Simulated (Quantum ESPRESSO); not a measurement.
# TbO2 (Fm-3m) in Quantum ESPRESSO: single point with PBE

Aim: the single point of TbO2 with PBE.

Program: Quantum ESPRESSO 7.5. These are calculated values, not measurements. Logs are shortened: lines on timing, memory, paths and dates and some standing lists are left out, and cuts for length are marked.

## (1) The structure

The structure is cubic, space group Fm-3m (No. 225). Conventional cell: a = 5.220 Å, b = 5.220 Å, c = 5.220 Å, α = 90.00°, β = 90.00°, γ = 90.00°. Around Tb (site symmetry m-3m) lie 8 O at 2.26 Å. O (site symmetry -43m) has 4 Tb at 2.26 Å as nearest neighbours.

## (2) Single point, PBE, collinear spin, ferromagnetic start

pw.in reads:

```
&CONTROL
  calculation = 'scf'
  prefix = 'pwscf'
  outdir = './tmp'
  pseudo_dir = './pseudo'
  tprnfor = .true.
  tstress = .true.
  disk_io = 'low'
/
&SYSTEM
  ibrav = 0
  nat = 3
  ntyp = 2
  ecutwfc = 55
  ecutrho = 440
  nbnd = 26
  occupations = 'smearing'
  smearing = 'fd'
  degauss = 0.00367493
  nspin = 2
  starting_magnetization(1) = 0.3158
  starting_magnetization(2) = 0
/
&ELECTRONS
  conv_thr = 6d-10
  electron_maxstep = 120
  mixing_beta = 0.3
/
ATOMIC_SPECIES
Tb   158.9254 Tb.paw.z_19.atompaw.wentzcovitch.v1.2.upf
O     15.9990 O.pbe-n-kjpaw_psl.0.1.UPF
CELL_PARAMETERS bohr
   0.0000000000    4.9321851853    4.9321851853
   4.9321851853    0.0000000000    4.9321851853
   4.9321851853    4.9321851853    0.0000000000
ATOMIC_POSITIONS bohr
Tb     0.0000000000    0.0000000000    0.0000000000
O      7.3982777779    7.3982777779    7.3982777779
O      2.4660925926    2.4660925926    2.4660925926
K_POINTS automatic
9 9 9 0 0 0
```

pp_density.in reads:

```
&INPUTPP
  prefix = 'pwscf'
  outdir = './tmp'
  filplot = 'density.dat'
  plot_num = 0
/
&PLOT
  nfile = 1
  filepp(1) = 'density.dat'
  iflag = 3
  output_format = 6
  fileout = 'density.cube'
/
```

pp_potential.in reads:

```
&INPUTPP
  prefix = 'pwscf'
  outdir = './tmp'
  filplot = 'potential.dat'
  plot_num = 11
/
&PLOT
  nfile = 1
  filepp(1) = 'potential.dat'
  iflag = 3
  output_format = 6
  fileout = 'potential.cube'
/
```

pp_spin.in reads:

```
&INPUTPP
  prefix = 'pwscf'
  outdir = './tmp'
  filplot = 'spin.dat'
  plot_num = 6
/
&PLOT
  nfile = 1
  filepp(1) = 'spin.dat'
  iflag = 3
  output_format = 6
  fileout = 'spin.cube'
/
```

Potentials or basis: SSSP 1.3 efficiency PBE.

The run is started by

```bash
$ OMP_NUM_THREADS=1 pw.x -in pw.in > pw.out
$ OMP_NUM_THREADS=1 pp.x -in pp_density.in > pp_density.out
$ OMP_NUM_THREADS=1 pp.x -in pp_potential.in > pp_potential.out
$ OMP_NUM_THREADS=1 pp.x -in pp_spin.in > pp_spin.out
```

pw.out:

```text
This program is part of the open-source Quantum ESPRESSO suite
     for quantum simulation of materials; please cite
         "P. Giannozzi et al., J. Phys.:Condens. Matter 21 395502 (2009);
         "P. Giannozzi et al., J. Phys.:Condens. Matter 29 465901 (2017);
         "P. Giannozzi et al., J. Chem. Phys. 152 154105 (2020);
     in publications or presentations arising from this work. More details at

     file Tb.paw.z_19.atompaw.wentzcovitch.v1.2.upf: wavefunction(s)  6S 0P 5D 0D 4F 0F renormalized
     file O.pbe-n-kjpaw_psl.0.1.UPF: wavefunction(s)  2P renormalized
     Message from routine setup:
     using ibrav=0 with symmetry is DISCOURAGED, use correct ibrav instead

     G-vector sticks info
     --------------------
     sticks:   dense  smooth     PW     G-vecs:    dense   smooth      PW
     Sum        1483     745    223                37461    13323    2229

     Using Slab Decomposition

     bravais-lattice index     =            0
     lattice parameter (alat)  =       6.9752  a.u.
     unit-cell volume          =     239.9651 (a.u.)^3
     number of atoms/cell      =            3
     number of atomic types    =            2
     number of electrons       =        31.00
     number of Kohn-Sham states=           26
     kinetic-energy cutoff     =      55.0000  Ry
     charge density cutoff     =     440.0000  Ry
     scf convergence threshold =      6.0E-10
     mixing beta               =       0.3000
     number of iterations used =            8  plain     mixing
     Exchange-correlation= SLA  PW   PBX  PBC
                           (   1   4   3   4   0   0   0)

     celldm(1)=   6.975163  celldm(2)=   0.000000  celldm(3)=   0.000000
     celldm(4)=   0.000000  celldm(5)=   0.000000  celldm(6)=   0.000000

     crystal axes: (cart. coord. in units of alat)
               a(1) = (   0.000000   0.707107   0.707107 )
               a(2) = (   0.707107   0.000000   0.707107 )
               a(3) = (   0.707107   0.707107   0.000000 )

     reciprocal axes: (cart. coord. in units 2 pi/alat)
               b(1) = ( -0.707107  0.707107  0.707107 )
               b(2) = (  0.707107 -0.707107  0.707107 )
               b(3) = (  0.707107  0.707107 -0.707107 )

     PseudoPot. # 1 for Tb read from file:
     Tb.paw.z_19.atompaw.wentzcovitch.v1.2.upf
     Pseudo is Projector augmented-wave + core cor, Zval = 19.0
     Generated using ATOMPAW code
     Shape of augmentation charge: BESSEL
     Using radial grid of 1111 points,  8 beta functions with:
                l(1) =   0
                l(2) =   0
                l(3) =   1
                l(4) =   1
                l(5) =   2
                l(6) =   2
                l(7) =   3
                l(8) =   3
     Q(r) pseudized with 0 coefficients

     PseudoPot. # 2 for O  read from file:
     O.pbe-n-kjpaw_psl.0.1.UPF
     Pseudo is Projector augmented-wave + core cor, Zval =  6.0
     Generated using "atomic" code by A. Dal Corso  v.5.0.99 svn rev. 10869
     Shape of augmentation charge: BESSEL
     Using radial grid of 1095 points,  4 beta functions with:
                l(1) =   0
                l(2) =   0
                l(3) =   1
                l(4) =   1
     Q(r) pseudized with 0 coefficients

     atomic species   valence    mass     pseudopotential
     Tb               19.00   158.92540     Tb( 1.00)
     O                 6.00    15.99900     O ( 1.00)

     Starting magnetic structure
     atomic species   magnetization
     Tb              0.316
     O               0.000

     48 Sym. Ops., with inversion, found

   Cartesian axes

     site n.     atom                  positions (alat units)
         1        Tb     tau(   1) = (   0.0000000   0.0000000   0.0000000  )
         2        O      tau(   2) = (   1.0606602   1.0606602   1.0606602  )
         3        O      tau(   3) = (   0.3535534   0.3535534   0.3535534  )

     number of k points=    35  Fermi-Dirac smearing, width (Ry)=  0.0037
                       cart. coord. in units 2pi/alat
        k(    1) = (   0.0000000   0.0000000   0.0000000), wk =   0.0013717
        k(    2) = (   0.0785674   0.0785674  -0.0785674), wk =   0.0109739
        k(    3) = (   0.1571348   0.1571348  -0.1571348), wk =   0.0109739
        k(    4) = (   0.2357023   0.2357023  -0.2357023), wk =   0.0109739
        k(    5) = (   0.3142697   0.3142697  -0.3142697), wk =   0.0109739
        k(    6) = (   0.1571348   0.0000000  -0.0000000), wk =   0.0082305
[... 27 lines left out ...]
        k(   34) = (  -0.0000000  -0.4714045   0.6285394), wk =   0.0329218
        k(   35) = (  -0.0785674  -0.3928371   0.7071068), wk =   0.0329218

     Dense  grid:    37461 G-vectors     FFT dimensions: (  48,  48,  48)

     Smooth grid:    13323 G-vectors     FFT dimensions: (  36,  36,  36)

     Generating pointlists ...
     new r_m :   0.2526 (alat units)  1.7620 (a.u.) for type    1
     new r_m :   0.2526 (alat units)  1.7620 (a.u.) for type    2

     Initial potential from superposition of free atoms

     starting charge      30.9956, renormalised to      31.0000
     Starting wfcs are   40 randomized atomic wfcs

     Self-consistent Calculation

     iteration #  1     ecut=    55.00 Ry     beta= 0.30
     Davidson diagonalization with overlap
     ethr =  1.00E-02,  avg # of iterations =  6.5

     total energy              =    -811.84086118 Ry
     estimated scf accuracy    <       2.10707088 Ry

     total magnetization       =     7.00 Bohr mag/cell
     absolute magnetization    =     7.07 Bohr mag/cell

     iteration #  2     ecut=    55.00 Ry     beta= 0.30
     Davidson diagonalization with overlap
     ethr =  6.80E-03,  avg # of iterations =  1.6

     total energy              =    -809.71917608 Ry
     estimated scf accuracy    <      27.55975203 Ry

     total magnetization       =     0.68 Bohr mag/cell
     absolute magnetization    =     0.69 Bohr mag/cell
[... 171 lines left out ...]
     iteration # 20     ecut=    55.00 Ry     beta= 0.30
     Davidson diagonalization with overlap
     ethr =  7.06E-12,  avg # of iterations =  3.5

     total energy              =    -812.49419475 Ry
     estimated scf accuracy    <          6.1E-10 Ry

     total magnetization       =     6.99 Bohr mag/cell
     absolute magnetization    =     6.99 Bohr mag/cell

     iteration # 21     ecut=    55.00 Ry     beta= 0.30
     Davidson diagonalization with overlap
     ethr =  1.96E-12,  avg # of iterations =  1.4

     Magnetic moment per site  (integrated on atomic sphere of radius R)
     atom   1 (R=0.253)  charge= 14.6886  magn=  6.2382
     atom   2 (R=0.253)  charge=  6.0734  magn=  0.3265
     atom   3 (R=0.253)  charge=  6.0734  magn=  0.3265

     End of self-consistent calculation

 ------ SPIN UP ------------

          k = 0.0000 0.0000 0.0000 (  1639 PWs)   bands (ev):

   -32.2605  -8.3028  -8.3028  -8.3028  -4.9874  -3.0200   8.1986   8.1986
     8.1986   8.2071   8.2071   8.2071   8.3471   8.3471   8.3471   8.6769
    12.5574  12.5574  12.5574  18.3601  18.3601  19.4292  24.5488  24.5488
    24.5488  28.2793

          k = 0.0786 0.0786-0.0786 (  1666 PWs)   bands (ev):

   -32.2543  -8.5319  -8.3163  -8.3163  -4.6976  -3.1080   8.1653   8.1653
     8.1990   8.2075   8.2075   8.2404   8.3473   8.5026   8.5026   8.9525
    12.2809  12.3957  12.3957  18.5382  18.5382  19.8405  24.1189  24.3799
    24.3799  27.8228

          k = 0.1571 0.1571-0.1571 (  1657 PWs)   bands (ev):

   -32.2384  -8.9948  -8.3502  -8.3502  -4.1964  -3.1834   8.1476   8.1476
     8.2150   8.2391   8.2391   8.2652   8.3481   8.7921   8.7921   9.6965
    11.6668  12.0649  12.0649  18.8841  18.8841  20.5676  23.4830  24.0005
    24.0005  26.8921
[... 213 lines left out ...]
   -32.1895  -9.5453  -9.0050  -8.5703  -3.4393  -2.6315   7.8673   8.1740
     8.2435   8.2566   8.3207   8.3825   8.4158   8.5804   9.8435  10.7899
    11.1450  11.7552  12.8031  18.4833  19.9404  21.0823  21.8284  22.7250
    26.7421  28.5076

          k =-0.0786-0.3928 0.7071 (  1651 PWs)   bands (ev):

   -32.1902  -9.3926  -9.1631  -8.5771  -3.1639  -2.8955   7.9040   8.1988
     8.2236   8.2556   8.3281   8.3904   8.4019   8.9466   9.3684  10.8082
    11.1241  11.8080  12.7040  18.6783  19.7643  21.3254  21.5447  22.7581
    26.4074  28.7956

 ------ SPIN DOWN ----------

          k = 0.0000 0.0000 0.0000 (  1639 PWs)   bands (ev):

   -29.5440  -6.3813  -6.3813  -6.3813  -4.4148  -2.4450   8.6742   8.6742
     8.6742  11.9578  11.9578  11.9578  13.5061  13.5572  13.5572  13.5572
    14.3218  14.3218  14.3218  19.0365  19.0365  19.7438  25.5895  25.5895
    25.5895  28.7099

          k = 0.0786 0.0786-0.0786 (  1666 PWs)   bands (ev):

   -29.5357  -6.7618  -6.3984  -6.3984  -3.9844  -2.5331   8.7891   8.7891
     8.9750  11.8410  11.9129  11.9129  13.5265  13.5540  13.5540  13.5577
    14.1519  14.2097  14.2097  19.2305  19.2305  20.1682  25.1179  25.4076
    25.4076  28.2873

          k = 0.1571 0.1571-0.1571 (  1657 PWs)   bands (ev):

   -29.5147  -7.3950  -6.4409  -6.4409  -3.4490  -2.4942   9.0811   9.0811
     9.7029  11.5653  11.7941  11.7941  13.5232  13.5232  13.5592  13.5859
    13.8214  14.0374  14.0374  19.6012  19.6012  20.9378  24.4210  25.0050
    25.0050  27.3804
[... 213 lines left out ...]
   -29.4498  -8.0738  -7.3638  -6.7191  -2.6673  -1.6170   8.7175  10.1009
    10.9993  11.5296  11.9116  12.3028  13.2759  13.3329  13.3833  13.5836
    13.6898  13.7591  14.5246  19.0906  20.7397  21.9065  22.7099  23.7014
    27.3336  29.0594

          k =-0.0786-0.3928 0.7071 (  1651 PWs)   bands (ev):

   -29.4508  -7.8808  -7.5828  -6.7283  -2.3044  -1.9457   9.1049   9.6666
    11.0882  11.4198  11.8755  12.3132  13.2729  13.3599  13.3651  13.6622
    13.6725  13.7138  14.4697  19.3034  20.5424  22.1697  22.3907  23.7405
    27.0143  29.4702

     the Fermi energy is    13.0149 ev

!    total energy              =    -812.49419475 Ry
     total all-electron energy =     -1030.187980 Ry
     estimated scf accuracy    <          6.2E-11 Ry
     smearing contrib. (-TS)   =      -0.00014738 Ry
     internal energy E=F+TS    =    -812.49404736 Ry

     The total energy is F=E-TS. E is the sum of the following terms:
     one-electron contribution =    -112.93568823 Ry
     hartree contribution      =      80.88638956 Ry
     xc contribution           =     -40.99826397 Ry
     ewald contribution        =    -246.27915993 Ry
     one-center paw contrib.   =    -493.16732479 Ry

     total magnetization       =     6.99 Bohr mag/cell
     absolute magnetization    =     6.99 Bohr mag/cell

     convergence has been achieved in  21 iterations

     Forces acting on atoms (cartesian axes, Ry/au):

     atom    1 type  1   force =     0.00000000    0.00000000   -0.00000000
     atom    2 type  2   force =    -0.00000000   -0.00000000   -0.00000000
     atom    3 type  2   force =     0.00000000    0.00000000    0.00000000

     Total force =     0.000000     Total SCF correction =     0.000000

     Computing stress (Cartesian axis) and pressure

          total   stress  (Ry/bohr**3)                   (kbar)     P=      134.11
   0.00091164  -0.00000000  -0.00000000          134.11       -0.00       -0.00
  -0.00000000   0.00091164  -0.00000000           -0.00      134.11       -0.00
  -0.00000000  -0.00000000   0.00091164           -0.00       -0.00      134.11

=------------------------------------------------------------------------------=
   JOB DONE.
=------------------------------------------------------------------------------=
```

Run time: 3.2 min. Hardware: 1 thread of Arm Neoverse V1, shared host; peak memory 0.45 GiB.

Results:

* Free energy: -11054.5467 eV
* Pressure: 13.4 GPa
* Band gap on the k mesh: 0.29 eV, indirect (least direct gap 0.35 eV)
* Net moment: 6.99 μB per cell
* Absolute moment: 6.99 μB per cell
* Site moments: Tb +6.24; O +0.33 μB
* Valence electrons inside the program's atomic spheres: Tb 14.69; O 6.07

Caveat: the magnetic or orbital state may not be the lowest; spin-orbit coupling is left out, which moves the levels of the heavy elements; an odd mesh through Γ misses points on the zone boundary, where band edges often lie; without U or exact exchange the f levels are misplaced, which can shift volumes.
